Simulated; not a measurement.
# ScBi (Fm-3m): reference runs

How does ScBi come out in PBE? The cell is run as given and disturbed.

All numbers are computed with an electronic-structure code; they aren't measurements. Logs are shortened: lines on timing, memory, paths and dates and some standing lists are left out, and cuts for length are marked.

## Step 1: The crystal as given

The structure is cubic, space group Fm-3m (No. 225). Conventional cell: a = 6.024 Å, b = 6.024 Å, c = 6.024 Å, α = 90.00°, β = 90.00°, γ = 90.00°. Bi (site symmetry m-3m) is surrounded by 6 Sc at 3.01 Å. Around Sc (site symmetry m-3m) lie 6 Bi at 3.01 Å.

The cell comes from a database or a generator and needn't be the stable form of this composition.

## Step 2: Single point, PBE

input.yaml reads:

```yaml
crystal:
  lattice:
    - [0.0, 3.0120973178, 3.0120973178]
    - [3.0120973178, 0.0, 3.0120973178]
    - [3.0120973178, 3.0120973178, 0.0]
  atoms:
    - { symbol: Bi, position: [0.0, 0.0, 0.0] }
    - { symbol: Sc, position: [0.5, 0.5, 0.5] }
kpoints:
  mp_grid: { grid: [8, 8, 8] }
scf:
  occupations: { method: fermi_dirac, width: 0.05 }
hamiltonian:
  xc: pbe
  pseudopotentials: { kind: all_electron, lapw: { basis_error: 0.001 } }
output:
  forces: true
  stress: true
  eigenvalues: true
  populations: true
```

Potentials or basis: all-electron LAPW, scalar-relativistic.

Started as:

```
dft run input.yaml --threads 1 --pin off --max-ram 3072MiB --backend cpu --events-out ev --progress --plain --runs-dir out
```

Log:

```text
Warning: RAYON_NUM_THREADS=1 ignored (pool sized by the plan → 1); use --threads N
Bi: projections on atomic orbitals take those of the free atom 1s2 2s2 2p6 3s2 3p6 3d10 4s2 4p6 4d10 4f14 5s2 5p6 5d10 6s2 6p3, of charge +0.00 (hamiltonian.pseudopotentials.projection_atoms)
Sc: projections on atomic orbitals take those of the free atom 1s2 2s2 2p6 3s2 3p6 3d1 4s2, of charge +0.00 (hamiltonian.pseudopotentials.projection_atoms)
LAPW: plane waves up to 7.335 Å⁻¹, error target 1.0e-3 eV per atom; small_component_spin mean_spin; Sc in spheres of 1.453 Å, 11 of its electrons in bands, Dirac shells []; Bi in spheres of 1.559 Å, 37 of its electrons in bands, Dirac shells [] (how accurate: hamiltonian.pseudopotentials.lapw.basis_error, Limitations)
Engine: dft, x86_64-unknown-linux-gnu
Pseudopotentials: kind: all_electron
Pseudopotential: Bi, LAPW, valence charge 37, lapw/all_electron/scalar/gaussian/Bi, Koelling and Harmon's equation, gaussian nucleus
Pseudopotential: Sc, LAPW, valence charge 11, lapw/all_electron/scalar/gaussian/Sc, Koelling and Harmon's equation, gaussian nucleus
Functional definition: PBE
  parameter kappa = 0.804
  parameter beta = 0.06672455060314922
  exchange = pbe_x(kappa = kappa, mu = beta*pi^2/3)
  correlation = pbe_c(beta = beta)
Crystal: 2 atoms, lattice volume = 54.656 Å³
Basis set: ecut = 204.98115142762026 eV, 339 PW (Γ), exchange–correlation at level 2
Bands: 29, of which v1, the nominal top of the filled ones, is band 24 counted from 1 (23 counted from 0)
Symmetry: 48 space group operations
Space group: Fm-3m (ITA 225), of the structure as read, at distance tolerance 3.8e-5 Å
k-points: 29 of 512
Non-local potential: Bi, projectors of the file, none
Non-local potential: Sc, projectors of the file, none
Initial density: superposition of atomic densities (chi_scale 0.1, normalization cell, long waves kept (reshape's long-wave potential 0.00 eV rms))
Initial wavefunctions: plane waves of lowest kinetic energy (no species holds an atomic orbital)
Functional: x = pbe(κ = 0.804, μ = 0.2195149727645171), c = pbe(β = 0.06672455060314922)
iter 1 solved again at ethr=6.20e-4 eV; its pass at ethr=1.00e-1 eV (dr2=2.97e-1 eV) is discarded
SCF iter   1: F=—  HF=-606502.956001 eV  |F-HF|=—  |Δ(HF+E_count)|=         —  Δρ=1.73e-2  dr2=2.98e-1  ethr=6.20e-4  ⟨swp⟩=2.2  Hψ=5266  notcnv=0
preconditioner: auto → none  [insulator: Δε(μ)=0.187 eV  Ē_g=6.606 eV  σ=0.050 eV  W_gap=0.68  n_scr=14 (ndim 8)  ℏωp=14.2 eV  f_vac=0.000  D(μ)=0.48/eV (n_scr^D=0)  ε∞_Penn≈5.6]
SCF iter   2: F=—  HF=-606502.937440 eV  |F-HF|=—  |Δ(HF+E_count)|=   1.86e-2  Δρ=8.47e-3  dr2=6.41e-2  ethr=6.20e-4  ⟨swp⟩=2.8  Hψ=2676  notcnv=0
SCF iter   3: F=—  HF=-606502.892848 eV  |F-HF|=—  |Δ(HF+E_count)|=   4.46e-2  Δρ=5.77e-3  dr2=2.76e-2  ethr=1.34e-4  ⟨swp⟩=2.4  Hψ=2647  notcnv=0
iter 4 solved again at ethr=2.40e-6 eV; its pass at ethr=5.75e-5 eV (dr2=1.15e-3 eV) is discarded
SCF iter   4: F=—  HF=-606502.895157 eV  |F-HF|=—  |Δ(HF+E_count)|=         —  Δρ=1.48e-3  dr2=1.16e-3  ethr=2.40e-6  ⟨swp⟩=2.0  Hψ=4123  notcnv=0
the basis was enlarged: its passes take 127.3 KiB over the memory plan, 1 of 1 planned eigensolver slots
SCF iter   5: F=—  HF=-606502.895629 eV  |F-HF|=—  |Δ(HF+E_count)|=   4.71e-4  Δρ=2.74e-4  dr2=3.07e-5  ethr=2.40e-6  ⟨swp⟩=2.0  Hψ=2486  notcnv=0
SCF iter   6: F=—  HF=-606502.895660 eV  |F-HF|=—  |Δ(HF+E_count)|=   3.12e-5  Δρ=3.86e-5  dr2=7.78e-7  ethr=6.40e-8  ⟨swp⟩=3.0  Hψ=2570  notcnv=0
SCF iter   7: F=-606502.895661 eV  HF=-606502.895661 eV  |F-HF|=1.77e-8  |Δ(HF+E_count)|=   8.89e-7  Δρ=6.39e-6  dr2=1.95e-8  ethr=1.62e-9  ⟨swp⟩=3.0  Hψ=2576  notcnv=0
SCF 1 converged in 7 iterations: F = -606502.895661 eV  dr2 = 1.95e-8
SCF converged after 7 iterations
Free energy (F): -606502.895661 eV
Harris-Foulkes:  -606502.895661 eV  (|F-HF|=1.77e-8)
Internal energy: -606502.890658 eV  (E = F + TS)
E sigma→0 (E₀):  -606502.893159 eV
Entropy (-TS):   -0.005003 eV (-2.501 meV/atom)
Fermi energy:    13.321315 eV
--- Per-component energies (eV) ---
  E_band       = -2806.905885
  E_kinetic    = 699011.262716
  E_xc         = -11870.698999
  E_electrostatic = -1293643.454374  (all electrons and nuclei)
  E_smearing   = -0.005003  (= −TS)
  E_closure    = 0.000000  (closes the sum)
  E_atoms      = -606493.100696  (free atoms, spherical and without spin; not in F)
  Σ components = -606502.895661   (vs F -606502.895661, Δ=0.00e0)
  Basis errors (estimates in eV, not in F): energy 2.8e-4 per atom: plane waves 2.3e-4 (1.3e-4 summed), levels above the bands 3.9e-27, relativity 4.5e-8, radial functions 5.0e-5, core shells 1.3e-7; eigenvalues (radial functions only) 1.8e-6; not estimated: angular momenta, meshes, grids; target (lapw.basis_error) 1.0e-3; muffin-tin radii Sc 1.453 Å, Bi 1.559 Å
--- Forces (eV/Å), atoms counted from 1 ---
  atom   1  Bi     0.00000000     0.00000000     0.00000000
  atom   2  Sc    -0.00000000     0.00000000    -0.00000000
  max |Σ_I F_I| component: 1.13e-30 eV/Å
--- Stress (GPa, compression-positive) ---
        0.236133       0.000000      -0.000000
        0.000000       0.236133       0.000000
       -0.000000       0.000000       0.236133
  P = ⅓ Tr σ = 0.2361 GPa (2.361 kbar)
--- Band table (eV; the first three rows and the last of 29) ---
  k-point 0: bands = ["-139.1955", "-134.3100", "-134.3100", "-134.3100", "-134.3078", "-134.3078", "-134.3078", "-134.3052", "-77.4454", "-77.4454", "-77.4454", "-36.9275", "-15.5424", "-15.5424", "-15.5424", "-8.8896", "-8.8896", "-8.8358", "-8.8358", "-8.8358", "1.6540", "13.9749", "13.9749", "13.9749", "14.3295", "14.3295", "14.4958", "14.4958", "14.4958"]
  k-point 1: bands = ["-139.1955", "-134.3100", "-134.3100", "-134.3100", "-134.3078", "-134.3078", "-134.3078", "-134.3052", "-77.4455", "-77.4454", "-77.4454", "-36.9272", "-15.5471", "-15.5441", "-15.5441", "-8.8859", "-8.8859", "-8.8346", "-8.8334", "-8.8334", "1.7973", "12.6326", "13.2544", "13.2544", "14.1393", "14.1393", "14.4540", "15.6356", "15.6356"]
  k-point 2: bands = ["-139.1955", "-134.3100", "-134.3100", "-134.3100", "-134.3078", "-134.3078", "-134.3078", "-134.3052", "-77.4455", "-77.4454", "-77.4454", "-36.9266", "-15.5585", "-15.5482", "-15.5482", "-8.8770", "-8.8770", "-8.8317", "-8.8275", "-8.8275", "2.1853", "10.7346", "12.3982", "12.3982", "14.3956", "14.3956", "14.5530", "16.8350", "16.8350"]
  k-point 28: bands = ["-139.1955", "-134.3100", "-134.3100", "-134.3100", "-134.3078", "-134.3078", "-134.3078", "-134.3052", "-77.4455", "-77.4455", "-77.4455", "-36.9254", "-15.5600", "-15.5600", "-15.5593", "-8.8889", "-8.8661", "-8.8259", "-8.8259", "-8.8068", "3.0544", "10.4292", "10.4292", "10.9716", "14.8088", "14.8088", "15.0795", "15.2048", "15.4932"]
--- Löwdin populations: 2 sites ---
  site symbol       q [e]
     0     Bi     83.6455
     1     Sc     20.2902
  spilling = 0.000618 (of n_electrons = 104.000000)
```

It took 5 s on 1 thread of Intel Xeon 6975P-C (Granite Rapids), shared host; peak memory 0.32 GiB.

Results:

| Item | Value |
| --- | --- |
| Free energy | -606502.8957 eV |
| Pressure | 0.2 GPa |
| Band gap on the k mesh | none (metal or under the smearing width) |
| Loewdin charges | Bi -0.65; Sc +0.71 e |

Caveat: spin-orbit coupling is left out, which moves the levels of the heavy elements.

## Step 3: Single point, PBE (atoms moved at random, drawn with an rms of 0.05 Å)

input.yaml, as its differences from that of step 2:

```diff
@@ -6,4 +6,4 @@
   atoms:
-    - { symbol: Bi, position: [0.0, 0.0, 0.0] }
-    - { symbol: Sc, position: [0.5, 0.5, 0.5] }
+    - { symbol: Bi, position: [-0.009472, 0.000365, 0.00916] }
+    - { symbol: Sc, position: [0.506125, 0.494975, 0.498697] }
 kpoints:
```

Potentials or basis: all-electron LAPW, scalar-relativistic.

Started as:

```
dft run input.yaml --threads 1 --pin off --max-ram 3072MiB --backend cpu --events-out ev --progress --plain --runs-dir out
```

Log:

```text
Warning: RAYON_NUM_THREADS=1 ignored (pool sized by the plan → 1); use --threads N
Bi: projections on atomic orbitals take those of the free atom 1s2 2s2 2p6 3s2 3p6 3d10 4s2 4p6 4d10 4f14 5s2 5p6 5d10 6s2 6p3, of charge +0.00 (hamiltonian.pseudopotentials.projection_atoms)
Sc: projections on atomic orbitals take those of the free atom 1s2 2s2 2p6 3s2 3p6 3d1 4s2, of charge +0.00 (hamiltonian.pseudopotentials.projection_atoms)
LAPW: plane waves up to 7.465 Å⁻¹, error target 1.0e-3 eV per atom; small_component_spin mean_spin; Sc in spheres of 1.427 Å, 11 of its electrons in bands, Dirac shells []; Bi in spheres of 1.537 Å, 37 of its electrons in bands, Dirac shells [] (how accurate: hamiltonian.pseudopotentials.lapw.basis_error, Limitations)
[... 9 set-up lines as earlier in the session ...]
Crystal: 2 atoms, lattice volume = 54.656 Å³
Basis set: ecut = 212.28792922968898 eV, 387 PW (Γ), exchange–correlation at level 2
Bands: 29, of which v1, the nominal top of the filled ones, is band 24 counted from 1 (23 counted from 0)
Symmetry: 1 space group operations
Space group: P1 (ITA 1), of the structure as read, at distance tolerance 3.8e-5 Å
k-points: 260 of 512 (time reversal used)
[... 5 set-up lines as earlier in the session ...]
iter 1 solved again at ethr=6.36e-4 eV; its pass at ethr=1.00e-1 eV (dr2=3.05e-1 eV) is discarded
SCF iter   1: F=—  HF=-606502.948288 eV  |F-HF|=—  |Δ(HF+E_count)|=         —  Δρ=1.75e-2  dr2=3.06e-1  ethr=6.36e-4  ⟨swp⟩=2.3  Hψ=47247  notcnv=0
preconditioner: auto → none  [insulator: Δε(μ)=0.186 eV  Ē_g=6.605 eV  σ=0.050 eV  W_gap=0.65  n_scr=14 (ndim 8)  ℏωp=14.2 eV  f_vac=0.000  D(μ)=0.46/eV (n_scr^D=0)  ε∞_Penn≈5.6]
SCF iter   2: F=—  HF=-606502.929002 eV  |F-HF|=—  |Δ(HF+E_count)|=   1.93e-2  Δρ=8.68e-3  dr2=6.74e-2  ethr=6.36e-4  ⟨swp⟩=2.9  Hψ=23942  notcnv=0
SCF iter   3: F=—  HF=-606502.884852 eV  |F-HF|=—  |Δ(HF+E_count)|=   4.42e-2  Δρ=5.83e-3  dr2=2.80e-2  ethr=1.40e-4  ⟨swp⟩=2.3  Hψ=23559  notcnv=0
iter 4 solved again at ethr=2.47e-6 eV; its pass at ethr=5.83e-5 eV (dr2=1.19e-3 eV) is discarded
SCF iter   4: F=—  HF=-606502.887153 eV  |F-HF|=—  |Δ(HF+E_count)|=         —  Δρ=1.52e-3  dr2=1.19e-3  ethr=2.47e-6  ⟨swp⟩=2.0  Hψ=37131  notcnv=0
the basis was enlarged: its passes take 87.9 KiB over the memory plan, 1 of 1 planned eigensolver slots
SCF iter   5: F=—  HF=-606502.887640 eV  |F-HF|=—  |Δ(HF+E_count)|=   4.87e-4  Δρ=2.84e-4  dr2=3.25e-5  ethr=2.47e-6  ⟨swp⟩=2.1  Hψ=22177  notcnv=0
SCF iter   6: F=—  HF=-606502.887672 eV  |F-HF|=—  |Δ(HF+E_count)|=   3.17e-5  Δρ=4.00e-5  dr2=8.21e-7  ethr=6.78e-8  ⟨swp⟩=3.0  Hψ=22956  notcnv=0
SCF iter   7: F=-606502.887673 eV  HF=-606502.887673 eV  |F-HF|=2.32e-8  |Δ(HF+E_count)|=   9.01e-7  Δρ=7.14e-6  dr2=2.81e-8  ethr=1.71e-9  ⟨swp⟩=3.0  Hψ=22958  notcnv=0
SCF 1 converged in 7 iterations: F = -606502.887673 eV  dr2 = 2.81e-8
SCF converged after 7 iterations
Free energy (F): -606502.887673 eV
Harris-Foulkes:  -606502.887673 eV  (|F-HF|=2.32e-8)
Internal energy: -606502.882815 eV  (E = F + TS)
E sigma→0 (E₀):  -606502.885244 eV
Entropy (-TS):   -0.004858 eV (-2.429 meV/atom)
Fermi energy:    13.319975 eV
--- Per-component energies (eV) ---
  E_band       = -2806.912866
  E_kinetic    = 699011.343933
  E_xc         = -11870.710682
  E_electrostatic = -1293643.516066  (all electrons and nuclei)
  E_smearing   = -0.004858  (= −TS)
  E_closure    = 0.000000  (closes the sum)
  E_atoms      = -606493.100696  (free atoms, spherical and without spin; not in F)
  Σ components = -606502.887673   (vs F -606502.887673, Δ=0.00e0)
  Basis errors (estimates in eV, not in F): energy 2.8e-4 per atom: plane waves 2.4e-4 (1.3e-4 summed), levels above the bands 3.9e-27, relativity 3.8e-8, radial functions 4.2e-5, core shells 2.2e-7; eigenvalues (radial functions only) 1.3e-6; not estimated: angular momenta, meshes, grids; target (lapw.basis_error) 1.0e-3; muffin-tin radii Sc 1.427 Å, Bi 1.537 Å
--- Forces (eV/Å), atoms counted from 1 ---
  atom   1  Bi    -0.22027331     0.07075718     0.14106812
  atom   2  Sc     0.22030975    -0.07076879    -0.14109147
  max |Σ_I F_I| component: 3.64e-5 eV/Å
--- Stress (GPa, compression-positive) ---
        0.396951       0.026095       0.051834
        0.026095       0.246837      -0.016820
        0.051834      -0.016820       0.298707
  P = ⅓ Tr σ = 0.3142 GPa (3.142 kbar)
--- Band table (eV; the first three rows and the last of 260) ---
  k-point 0: bands = ["-139.1957", "-134.3101", "-134.3100", "-134.3100", "-134.3080", "-134.3079", "-134.3077", "-134.3053", "-77.4459", "-77.4455", "-77.4455", "-36.9268", "-15.5425", "-15.5421", "-15.5419", "-8.8901", "-8.8897", "-8.8364", "-8.8363", "-8.8360", "1.6537", "13.9253", "13.9415", "13.9714", "14.2149", "14.2903", "14.5472", "14.5746", "14.6191"]
  k-point 1: bands = ["-139.1957", "-134.3101", "-134.3100", "-134.3100", "-134.3080", "-134.3079", "-134.3077", "-134.3053", "-77.4459", "-77.4455", "-77.4455", "-36.9265", "-15.5469", "-15.5439", "-15.5437", "-8.8864", "-8.8860", "-8.8350", "-8.8340", "-8.8336", "1.7968", "12.6160", "13.2452", "13.2595", "14.1359", "14.1419", "14.4530", "15.6488", "15.6536"]
  k-point 2: bands = ["-139.1957", "-134.3101", "-134.3100", "-134.3100", "-134.3080", "-134.3079", "-134.3077", "-134.3053", "-77.4460", "-77.4455", "-77.4455", "-36.9259", "-15.5582", "-15.5480", "-15.5478", "-8.8776", "-8.8772", "-8.8321", "-8.8281", "-8.8277", "2.1846", "10.7313", "12.3953", "12.4013", "14.3932", "14.3953", "14.5519", "16.8397", "16.8413"]
  k-point 259: bands = ["-139.1957", "-134.3101", "-134.3100", "-134.3100", "-134.3080", "-134.3079", "-134.3077", "-134.3053", "-77.4460", "-77.4455", "-77.4455", "-36.9250", "-15.5740", "-15.5539", "-15.5534", "-8.8659", "-8.8654", "-8.8278", "-8.8188", "-8.8188", "2.8987", "8.7193", "11.6696", "11.6733", "14.8488", "14.8502", "15.0951", "16.5561", "18.3042"]
--- Löwdin populations: 2 sites ---
  site symbol       q [e]
     0     Bi     83.6454
     1     Sc     20.2904
  spilling = 0.000617 (of n_electrons = 104.000000)
```

It took 62 s on 1 thread of Intel Xeon 6975P-C (Granite Rapids), shared host; peak memory 0.75 GiB.

Results:

```
Free energy            : -606502.8877 eV
Pressure               : 0.3 GPa
Largest force          : 0.271 eV/Å
Band gap on the k mesh : none (metal or under the smearing width)
Loewdin charges        : Bi -0.65; Sc +0.71 e
```

Forces in eV/Å, atoms in the order of the input:
```
Bi  -0.220  0.071  0.141
Sc   0.220 -0.071 -0.141
```

Caveat: spin-orbit coupling is left out, which moves the levels of the heavy elements.
